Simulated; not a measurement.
# Sn2Ir (Fm-3m): a series of runs, part 2 of 2

Earlier steps stand in the parts before.

**4. Relaxation of cell and atoms, PBEsol, target pressure 30 GPa, at which the enthalpy is minimised**

Contents of input.yaml:

```yaml
crystal:
  lattice:
    - [0.0, 3.169, 3.169]
    - [3.169, 0.0, 3.169]
    - [3.169, 3.169, 0.0]
  atoms:
    - { symbol: Ir, position: [0.0, 0.0, 0.0] }
    - { symbol: Sn, position: [0.75, 0.75, 0.75] }
    - { symbol: Sn, position: [0.25, 0.25, 0.25] }
hamiltonian:
  xc: pbesol
  pseudopotentials: { kind: paw }
kpoints:
  mp_grid: { grid: [7, 7, 7] }
scf:
  occupations: { method: fermi_dirac, width: 0.05 }
output:
  forces: true
  stress: true
  eigenvalues: true
relax:
  f_tol: 0.01
  max_steps: 40
  cell: { stress_tol: 0.05, p_target: 30.0 }
```

Potentials or basis: built-in PAW.

Run with:

```bash
dft run input.yaml --threads 2 --pin off --max-ram 5632MiB --backend cpu --events-out ev --progress --plain --runs-dir out
```

Standard output:

```text
Warning: RAYON_NUM_THREADS=2 ignored (pool sized by the plan → 2); use --threads N
Engine: dft, aarch64-unknown-linux-gnu
Pseudopotentials: kind: paw
Pseudopotential: Ir, paw, valence charge 17, recommended cutoff 420 eV (normal), Ir.paw
Pseudopotential: Sn, paw, valence charge 14, recommended cutoff 420 eV (normal), Sn.paw
Functional definition: PBEsol
  exchange = pbesol_x
  correlation = pbesol_c
Crystal: 3 atoms, lattice volume = 63.650 Å³
Basis set: ecut = 420 eV, 1243 PW (Γ), exchange–correlation on 60×60×60 points (8 copies of the dense FFT grid, shifted against one another)
Bands: 27, of which v1, the nominal top of the filled ones, is band 23 counted from 1 (22 counted from 0)
Symmetry: 48 space group operations
Space group: Fm-3m (ITA 225), of the structure as read, at distance tolerance 4.0e-5 Å
k-points: 20 of 343
Non-local potential: Ir, projectors of the file, l = 0: 3, l = 1: 2, l = 2: 2, l = 3: 1
Non-local potential: Sn, projectors of the file, l = 0: 2, l = 1: 2, l = 2: 2, l = 3: 2
PAW form: soft (Blöchl's): semilocal exchange-correlation on the pseudo side does not see the compensation charge
PAW frozen core: Ir, regenerated for the run's functional, and the local potential with it (the file was generated under x = pbe(κ = 0.804, μ = 0.2195149727645171), c = pbe(β = 0.06672455060314922))
PAW frozen core: Sn, regenerated for the run's functional, and the local potential with it (the file was generated under x = pbe(κ = 0.804, μ = 0.2195149727645171), c = pbe(β = 0.06672455060314922))
PAW one-centre angular grid: Ir, 590 points (default); XC on 64 Gauss nodes
PAW one-centre angular grid: Sn, 590 points (default); XC on 64 Gauss nodes
Initial density: superposition of atomic densities (neutral atoms: chi_scale 0, normalization atom), corrected by the library's trained network
Initial wavefunctions: pseudopotential atomic-orbital guess
Functional: x = pbesol(κ = 0.804, μ = 0.12345679012345678), c = pbesol(β = 0.046)
SCF iter   1: F=—  HF=-23699.484487 eV  |F-HF|=—  |Δ(HF+E_count)|=         —  Δρ=3.49e-3  dr2=4.20e-3  ethr=1.77e-3  ⟨swp⟩=6.2  Hψ=2333  notcnv=0
preconditioner: auto → none  [insulator: Δε(μ)=0.138 eV  Ē_g=16.930 eV  σ=0.050 eV  W_gap=0.55  n_scr=14 (ndim 8)  ℏωp=28.3 eV  f_vac=0.036  D(μ)=0.89/eV (n_scr^D=0)  ε∞_Penn≈3.8]
SCF iter   2: F=—  HF=-23699.483219 eV  |F-HF|=—  |Δ(HF+E_count)|=   1.27e-3  Δρ=1.14e-3  dr2=5.11e-4  ethr=9.34e-6  ⟨swp⟩=2.0  Hψ=1138  notcnv=0  defer=2
SCF iter   3: F=—  HF=-23699.483518 eV  |F-HF|=—  |Δ(HF+E_count)|=   3.00e-4  Δρ=9.10e-4  dr2=8.68e-4  ethr=1.14e-6  ⟨swp⟩=2.0  Hψ=964  notcnv=0  defer=2
SCF iter   4: F=—  HF=-23699.483385 eV  |F-HF|=—  |Δ(HF+E_count)|=   1.33e-4  Δρ=3.34e-4  dr2=4.14e-5  ethr=1.14e-6  ⟨swp⟩=2.0  Hψ=675  notcnv=0  defer=2
SCF iter   5: F=—  HF=-23699.483415 eV  |F-HF|=—  |Δ(HF+E_count)|=   2.91e-5  Δρ=3.50e-5  dr2=5.86e-7  ethr=9.20e-8  ⟨swp⟩=2.0  Hψ=698  notcnv=0  defer=2
SCF iter   6: F=-23699.483415 eV  HF=-23699.483415 eV  |F-HF|=2.20e-8  |Δ(HF+E_count)|=   7.06e-7  Δρ=8.77e-6  dr2=4.40e-8  ethr=2.22e-10  ⟨swp⟩=6.8  Hψ=2414  notcnv=0
[... 32 lines left out ...]
SCF 4 converged in 3 iterations: F = -23698.761222 eV  dr2 = 3.59e-8
relax step   4: F+E_penalty+E_count = -23698.76122177 eV  Δ(F+E_penalty+E_count) = -5.790e-3 eV  max|allowed force component| = 1.820e-16 eV/Å  Δτ_max = 0.0000 Å  P = +29.999 GPa  Ω = 54.672 Å³  energy of the carried Pulay correction = +5.072e-3 eV  (3 SCF iters, dr2 threshold 5.73e-8 eV, accepted)
Initial wavefunctions: pseudopotential atomic-orbital guess (no wavefunctions were taken with the density)
iter 1 solved again at ethr=2.91e-8 eV; its pass at ethr=3.10e-3 eV (dr2=1.31e-5 eV) is discarded
SCF iter   1: F=—  HF=-23698.755483 eV  |F-HF|=—  |Δ(HF+E_count)|=         —  Δρ=3.42e-4  dr2=9.71e-6  ethr=2.91e-8  ⟨swp⟩=3.9  Hψ=3972  notcnv=0
preconditioner: auto → none  [insulator: Δε(μ)=0.164 eV  Ē_g=17.898 eV  σ=0.050 eV  W_gap=0.68  n_scr=14 (ndim 8)  ℏωp=30.5 eV  f_vac=0.023  D(μ)=0.71/eV (n_scr^D=0)  ε∞_Penn≈3.9]
SCF iter   2: F=—  HF=-23698.755485 eV  |F-HF|=—  |Δ(HF+E_count)|=   1.93e-6  Δρ=1.63e-4  dr2=2.30e-6  ethr=2.16e-8  ⟨swp⟩=2.1  Hψ=959  notcnv=0
SCF iter   3: F=—  HF=-23698.755488 eV  |F-HF|=—  |Δ(HF+E_count)|=   3.08e-6  Δρ=6.91e-5  dr2=4.14e-6  ethr=5.11e-9  ⟨swp⟩=2.0  Hψ=987  notcnv=0
SCF iter   4: F=—  HF=-23698.755488 eV  |F-HF|=—  |Δ(HF+E_count)|=   7.97e-7  Δρ=1.98e-5  dr2=8.67e-8  ethr=5.11e-9  ⟨swp⟩=2.0  Hψ=876  notcnv=0
SCF iter   5: F=—  HF=-23698.755488 eV  |F-HF|=—  |Δ(HF+E_count)|=   1.69e-8  Δρ=3.98e-6  dr2=2.06e-9  ethr=1.93e-10  ⟨swp⟩=2.0  Hψ=652  notcnv=0
SCF iter   6: F=—  HF=-23698.755488 eV  |F-HF|=—  |Δ(HF+E_count)|=   1.60e-9  Δρ=4.53e-7  dr2=3.27e-11  ethr=4.59e-12  ⟨swp⟩=2.3  Hψ=839  notcnv=0
SCF iter   7: F=-23698.755488 eV  HF=-23698.755488 eV  |F-HF|=7.28e-12  |Δ(HF+E_count)|=  3.64e-12  Δρ=1.39e-8  dr2=7.16e-14  ethr=1.00e-12  ⟨swp⟩=5.7  Hψ=2165  notcnv=0
SCF 5 converged in 7 iterations: F = -23698.755488 eV  dr2 = 7.16e-14
relax step   5: F+E_penalty+E_count = -23698.75548760 eV  Δ(F+E_penalty+E_count) = +5.734e-3 eV  max|allowed force component| = 1.650e-16 eV/Å  Δτ_max = 0.0000 Å  P = +30.013 GPa  Ω = 54.672 Å³  stress off target by 1.34e-2 GPa  SCF on the basis re-selected at this cell (its energy is not comparable with the rows above)  (7 SCF iters)
basis re-selected at this cell: Δ(F+E_penalty+E_count) = +5.734e-3 eV, ΔP = +0.014 GPa vs the last step (what re-selecting the basis moved, of the pressure what is left beyond the Pulay correction that the steps carried, after the strain that the cell walked since its last selection, with what the two solves' SCF thresholds leave and, on support functions, any second-order correction that the steps lacked; it is no measure of the basis error at this ecutwfc). This SCF's stress stands 1.34e-2 GPa from its target on what of the cell is left free (relax.cell.stress_tol is 5.00e-2 GPa) and its largest allowed force component is 1.65e-16 eV/Å (relax.f_tol is 1.00e-2 eV/Å): within both
SCF converged after 7 iterations
Free energy (F): -23698.755488 eV
Harris-Foulkes:  -23698.755488 eV  (|F-HF|=7.28e-12)
Internal energy: -23698.749040 eV  (E = F + TS)
E sigma→0 (E₀):  -23698.752264 eV
Entropy (-TS):   -0.006448 eV (-2.149 meV/atom)
Fermi energy:    17.842434 eV
--- Per-component energies (eV) ---
  E_band       = -180.907976
  E_kinetic    = 1016.833527
  E_local      = -2888.005481  (includes V_loc(G=0)·N_el)
  E_nonlocal   = 18.924248
  E_hartree    = 1565.555039
  E_xc         = -1030.459134
  E_vxc        = -501.469660  (∫ρ·V_xc dr)
  E_paw        = -17228.366892  (= ΣΔE_a)
  E_vpaw       = -958.300748  (= ΣTr[D̂ρ^β])
  E_aug_tail   = 0.000059  (compensation charges beyond the density's cutoff)
  E_ewald      = -5154.065371
  E_core_change = 0.834964  (= ΣΔE_core)
  E_smearing   = -0.006448  (= −TS)
  E_closure    = 0.000000  (closes the sum)
  Σ components = -23698.755488   (vs F -23698.755488, Δ=0.00e0)
--- Forces (eV/Å), atoms counted from 1 ---
  atom   1  Ir    -0.00000000    -0.00000000     0.00000000
  atom   2  Sn     0.00000000    -0.00000000    -0.00000000
  atom   3  Sn    -0.00000000     0.00000000     0.00000000
  max |Σ_I F_I| component: 4.63e-17 eV/Å
--- Stress (GPa, compression-positive) ---
       30.013375       0.000000      -0.000000
        0.000000      30.013375       0.000000
       -0.000000       0.000000      30.013375
  P = ⅓ Tr σ = 30.0134 GPa (300.134 kbar)
--- Band table (eV; the first three rows and the last of 20) ---
  k-point 0: bands = ["-73.9577", "-30.9486", "-30.9486", "-30.9486", "-3.9413", "-3.9413", "-3.7464", "-3.7464", "-3.7464", "-3.4919", "-3.4919", "-3.4919", "-3.2761", "-3.2761", "4.9040", "12.5106", "12.5106", "12.5106", "15.1547", "15.1547", "16.4448", "21.9685", "21.9685", "21.9685", "22.4157", "22.4157", "22.4157"]
  k-point 1: bands = ["-73.9576", "-30.9491", "-30.9486", "-30.9486", "-3.9091", "-3.9091", "-3.7471", "-3.7339", "-3.7339", "-3.5039", "-3.5039", "-3.4976", "-3.3109", "-3.3109", "5.1960", "11.7976", "12.6641", "12.6641", "15.0374", "15.0374", "17.2489", "19.1886", "20.7145", "20.7145", "21.7294", "22.3616", "22.3616"]
  k-point 2: bands = ["-73.9576", "-30.9504", "-30.9487", "-30.9487", "-3.8190", "-3.8190", "-3.7315", "-3.6992", "-3.6992", "-3.5376", "-3.5376", "-3.5291", "-3.4066", "-3.4066", "6.0352", "10.5145", "12.9982", "12.9982", "14.9243", "14.9243", "16.2085", "18.8666", "19.1440", "19.1440", "21.3266", "22.5380", "22.5380"]
  k-point 19: bands = ["-73.9575", "-30.9508", "-30.9503", "-30.9489", "-3.7904", "-3.7759", "-3.7390", "-3.6838", "-3.6166", "-3.6088", "-3.5727", "-3.5280", "-3.4676", "-3.4303", "9.1756", "9.3635", "11.3848", "12.3575", "14.5149", "14.5295", "15.1767", "15.5528", "16.7896", "21.1111", "22.6392", "23.6773", "24.7662"]
--- Relaxed structure (4 steps of the walk, 4 accepted, 1 SCFs on fresh bases) ---
  F+E_penalty+E_count = -23698.75548760 eV   max|allowed force component| = 1.650e-16 eV/Å   (the final SCF, on the basis selected at the relaxed cell)
  cell:  # Å, volume = 54.6722 Å³
    - [5.604909236185148e-34, 3.0123971065626898, 3.0123971065626898]
    - [3.0123971065626898, 7.643058049343372e-35, 3.0123971065626898]
    - [3.0123971065626898, 3.0123971065626898, -7.897826650988163e-34]
  atoms:
    - { symbol: Ir, position: [8.753944059911335e-34, -5.372331897074582e-34, -3.8018078083436908e-34] }
    - { symbol: Sn, position: [0.75, 0.7499999999999998, 0.7500000000000001] }
    - { symbol: Sn, position: [0.25, 0.25, 0.25] }
```

It took 6.3 s on 2 threads of Arm Neoverse V1, shared host; peak memory 0.36 GiB.

Results:

```
Free energy                                            : -23698.7555 eV
Relaxed volume                                         : 18.22 Å³/atom
Relaxed cell                                           : a = 4.260 Å, b = 4.260 Å, c = 4.260 Å, α = 60.00°, β = 60.00°, γ = 60.00°
Space group after relaxing (to 0.05 Å)                 : Fm-3m (No. 225)
Energy change on relaxing (the enthalpy is what falls) : +242.6 meV/atom
Ionic steps                                            : 5
Pressure after relaxing                                : 30.0 GPa
Band gap on the k mesh                                 : none (metal or under the smearing width)
```

Step by step:
| step | energy change (eV) | largest force (eV/Å) | volume (Å³) |
| --- | --- | --- | --- |
| 1 | 0.0000 | 0.0000 | 63.65 |
| 2 | 0.7009 | 0.0000 | 54.79 |
| 3 | 0.7280 | 0.0000 | 54.64 |
| 4 | 0.7222 | 0.0000 | 54.67 |
| 5 | 0.7279 | 0.0000 | 54.67 |

Final structure:
```cif
data_structure
_symmetry_space_group_name_H-M 'P 1'
_symmetry_Int_Tables_number 1
_cell_length_a 4.2602
_cell_length_b 4.2602
_cell_length_c 4.2602
_cell_angle_alpha 60.000
_cell_angle_beta 60.000
_cell_angle_gamma 60.000
_cell_volume 54.67
loop_
_atom_site_label
_atom_site_type_symbol
_atom_site_fract_x
_atom_site_fract_y
_atom_site_fract_z
_atom_site_occupancy
Ir1 Ir 0.00000 0.00000 0.00000 1
Sn1 Sn 0.75000 0.75000 0.75000 1
Sn2 Sn 0.25000 0.25000 0.25000 1
```

Caveat: the plane-wave basis is chosen anew once the cell has moved, so the energies of steps on either side of that aren't comparable; the PAW data sets come from PBE, with cores solved anew for the run's functional, which leaves a small shift of forces and pressure. Spin-orbit coupling is left out, which matters for the levels of Ir.

**5. The runs side by side**

```csv
cell,target pressure (GPa),gap on the mesh (eV),pressure (GPa)
relaxed to 10 GPa,10,none,10.0
relaxed to 20 GPa,20,none,20.0
relaxed to 30 GPa,30,none,30.0
```

Alike in all rows: task relaxation of cell and atoms; level PBEsol; potentials or basis built-in PAW; no spin polarisation; k mesh 7 × 7 × 7; cutoff (eV) 420; smearing fermi-dirac 0.05 eV.

Caveats: the plane-wave basis is chosen anew once the cell has moved, so the energies of steps on either side of that aren't comparable; the PAW data sets come from PBE, with cores solved anew for the run's functional, which leaves a small shift of forces and pressure.

Absolute energies hang on the potentials; compare differences alone.
